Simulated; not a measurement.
## TiSi: the effect of functional

Crystal: TiSi.

```
Ti Si
1.0
     1.81618   -2.11762    0.00000
     1.81618    2.11762    0.00000
     0.00000    0.00000    3.80393
Ti Si
1 1
Direct
  0.50000 0.50000 0.00000
  0.00000 0.00000 0.50000
```

The cell comes from a database or a generator and needn't be the stable form of this composition.

Alike in all runs:

```yaml
Program: an electronic-structure code
Potentials_or_basis: built-in PAW
k_mesh: 6 × 6 × 4
Occupations: fermi-dirac, width 0.05 eV
Spin: no spin polarisation
```

One run gave: pressure 6.1 GPa. Which functional did it use?
A. BLYP
B. r2SCAN
C. RPBE
D. HSE06
E. PBE

A.

```csv
functional,cutoff,pressure (GPa)
LDA,420 eV (not typed: the program's choice for these potentials),-8.0
PBE,420 eV (not typed: the program's choice for these potentials),0.0
PBEsol,420 eV (not typed: the program's choice for these potentials),-4.4
RPBE,420 eV (not typed: the program's choice for these potentials),2.9
revPBE,420 eV (not typed: the program's choice for these potentials),2.1
BLYP,420 eV (not typed: the program's choice for these potentials),6.1
r2SCAN,500 eV (not typed: the program's choice for these potentials),-1.8
HSE06,420 eV (not typed: the program's choice for these potentials),-2.3
PBE0,420 eV (not typed: the program's choice for these potentials),-2.7
r2SCAN0,500 eV (not typed: the program's choice for these potentials),-3.7
```

Caveats: all runs use coarse meshes; the PAW data sets come from PBE, with cores solved anew for the run's functional, which leaves a small shift of forces and pressure (some runs); the thresholds are loose for stress (some runs).

Time and hardware: 10 timed runs behind this (inputs of 2 atoms) took 1.4 s to 2.4 min of wall time each (median 1.8 s), on 2 threads of Arm Neoverse V1. For example: PBE band structure, 1.4 s; RPBE band structure, 1.5 s; LDA band structure, 1.8 s; revPBE band structure, 1.9 s; PBE0 single point, 22 s; HSE06 band structure, 2.4 min. The times give a sense of scale, and aren't a controlled comparison. The hosts were shared, so the times are rough. The program was a development build.
